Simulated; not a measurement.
Level of theory: DFT PBE, scalar-relativistic, plane waves, PAW. All cells share a 420 eV cutoff and Γ-centred k meshes spaced about 0.3 Å⁻¹ or finer (0.25 for metals, 2π included). No spin polarisation.

Relaxed structures of InP, with energies over the first row. Coordination counts P atoms around In (those within 1.25 times the shortest such distance or 1.15 times the sum of covalent radii).

```json
{"#": "1", "form": "rock salt type, Fm-3m", "sites": "In 4a; P 4b", "V (Å³/atom)": "21.3", "coordination": "In 6", "ΔE (meV/atom)": "0"}
{"#": "2", "form": "nickel arsenide type, P6_3/mmc", "sites": "In 2a; P 2d", "V (Å³/atom)": "21.6", "coordination": "In 6", "ΔE (meV/atom)": "57"}
{"#": "3", "form": "P2", "sites": "In 1b, 1a; P 2e", "V (Å³/atom)": "27.0", "coordination": "In 2", "ΔE (meV/atom)": "69"}
{"#": "4", "form": "tungsten carbide type, P-6m2", "sites": "In 1b; P 1e", "V (Å³/atom)": "22.1", "coordination": "In 6", "ΔE (meV/atom)": "158"}
```

A further structure, relaxed alike:

```
In P
1.0
     3.98809    0.00000    0.00000
    -1.99405    3.45379    0.00000
     0.00000    0.00000    6.40539
In P
2 2
Direct
  0.33333 0.66667 0.25000
  0.66667 0.33333 0.75000
  0.00000 0.00000 0.00000
  0.00000 0.00000 0.50000
```

**Question.** Place it among the others.

**Answer.** It falls between rows 3 and 4, 101 meV/atom above row 1, with space group P6_3/mmc (No. 194) and 22.1 Å³/atom; it is of the anti-nickel arsenide type. Counting P atoms around In, this cell and row 1 both have In 6. In is surrounded by 6 P at 2.80 Å; P has 6 In at 2.80 Å and 2 P at 3.20 Å.

For metals, differences of a few meV/atom aren't resolved. With atoms moved at random, row 3 (by 76 meV/atom) fell into a lower structure and row 2 came back. Row 1, row 4 and the further cell had no clear such test and can be saddle points. Row 1 has the structure into which a cell as deposited in COD relaxes.

Timing: 6 of the runs behind this (PBE cell relaxation; inputs of 2 to 4 atoms) needed 15 s to 6.4 min of wall time each (median 56 s), on one thread of Arm Neoverse V1. Launch command: `dft run input.yaml --threads 1 --pin off --max-ram 2560MiB --backend cpu --events-out ev --progress --plain --runs-dir out`. The hosts were shared with other jobs. The program was a development build.
